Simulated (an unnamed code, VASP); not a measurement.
# Two plane-wave programs on Ta2C

Contents of INCAR:

```
SYSTEM = Ta2C
PREC = Accurate ; ENCUT = 520
EDIFF = 1E-6 ; ISMEAR = 0
SIGMA = 0.1 ; LREAL = .FALSE.
LASPH = .TRUE. ; NELM = 100
ALGO = Normal ; ISIF = 2
LWAVE = .FALSE. ; LCHARG = .FALSE.
GGA = PE ; NBANDS = 20
```

File KPOINTS:

```
regular mesh
0
G
  6 6 4
  0 0 0
```

File POSCAR:

```
Ta2C
1.0
    3.1059007354      0.0000000000      0.0000000000
   -1.5529503677      2.6897889385      0.0000000000
    0.0000000000      0.0000000000      4.9464000000
Ta C
2 1
Direct
    0.3333333333      0.6666666667      0.2520100000
    0.6666666667      0.3333333333      0.7479900000
    0.0000000000      0.0000000000      0.0000000000
```

Input for the unnamed code:

```yaml
crystal:
  lattice:
    - [3.1059007354, 0.0, 0.0]
    - [-1.5529503677, 2.6897889385, 0.0]
    - [0.0, 0.0, 4.9464]
  atoms:
    - { symbol: Ta, position: [0.3333333333, 0.6666666667, 0.25201] }
    - { symbol: Ta, position: [0.6666666667, 0.3333333333, 0.74799] }
    - { symbol: C, position: [0.0, 0.0, 0.0] }
basis:
  ecutwfc: 420
kpoints:
  mp_grid: { grid: [6, 6, 4] }
hamiltonian:
  xc: pbe
scf:
  occupations: { method: gaussian, width: 0.1 }
output:
  forces: true
  stress: true
  eigenvalues: true
```

Alike in both runs: task single point; functional PBE; k mesh 6 × 6 × 4; occupations gaussian, width 0.1 eV; no spin polarisation.

|  | VASP | unnamed code |
| --- | --- | --- |
| version | VASP 6.6.1 | unnamed code |
| potentials or method | VASP PAW PBE potentials, release 64 (Ta_pv, C) | scalar-relativistic, plane waves, PAW |
| plane-wave cutoff (eV) | 520 | 420 |
| valence electrons in the cell | 26 | 30 |

```tsv
	VASP	unnamed code	unnamed code less VASP
gap on the k mesh at the Fermi level (eV)	none	none	-
pressure (GPa)	4.3	3.9	-0.40
largest component of the traceless stress (GPa)	0.24	0.22	-0.022
rms of the force components (eV/Å)	0.231	0.213	-0.0177
```

Atom by atom the forces differ by 0.018 eV/Å (rms over components). A gap of «none» marks a metal or a gap that the smearing closes. The two sets of potentials don't hold the same shells in valence.

Caveats: the k mesh is coarse (spacing up to 0.39 Å⁻¹), so the values aren't converged. Spin-orbit coupling is left out, which matters for the levels of Ta.
